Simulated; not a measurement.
AlAs under changes of volume

One of the cells (18.577 Å³/atom); the others are scaled copies at fixed shape and fractional positions:

```xyz
2
Lattice="0.0000 2.6485 2.6485 2.6485 0.0000 2.6485 2.6485 2.6485 0.0000" Properties=species:S:1:pos:R:3 pbc="T T T"
As    0.0000    0.0000    0.0000
Al    2.6485    2.6485    2.6485
```

Measurements of this composition are mostly on another form, of space group No. 216.

```yaml
Program: an electronic-structure code
Functional: LDA
Potentials_or_basis: built-in PAW
Cutoff: "420 eV (not typed: the program's choice for these potentials)"
k_mesh: 9 × 9 × 9
Occupations: fermi-dirac, width 0.05 eV
Spin: no spin polarisation
```

| volume (Å³/atom) | energy over the lowest point (meV/atom) | pressure (GPa) |
| --- | --- | --- |
| 17.462 | 0.00 | 1.0 |
| 17.834 | 0.24 | -1.0 |
| 18.206 | 4.76 | -2.7 |
| 18.577 | 13.07 | -4.2 |
| 18.949 | ? | ? |
| 19.320 | 39.34 | -6.8 |
| 19.692 | 56.53 | -7.9 |

Task: What does the run at 18.949 Å³/atom give?

Result: Energy over the lowest point 24.73 meV/atom; pressure -5.6 GPa.

Worked out: A Birch-Murnaghan fit of order 3 (a polynomial in V^(-2/3)) to the other rows has its minimum at 17.63 Å³/atom with B0 = V·E''(V) = 94 GPa and B' = 5.0. It gives 24.75 meV/atom at 18.949 Å³/atom, against the run's 24.73, and -dE/dV = -5.7 GPa, against -5.6.

Energies are extrapolated to zero smearing.

Caveats: the PAW data sets come from PBE, with cores solved anew for the run's functional, which leaves a small shift of forces and pressure.

Run times: 7 timed runs behind this (LDA single point; inputs of 2 atoms) took 0.81 to 1 s of wall time each (median 0.89 s), on 2 threads of Intel Xeon Platinum 8259CL (Skylake/Cascade Lake). Launch command: `dft run input.yaml --threads 2 --pin off --max-ram 5632MiB --backend cpu --events-out ev --progress --plain --runs-dir out`. The hosts were shared with other jobs. The program was a development build.
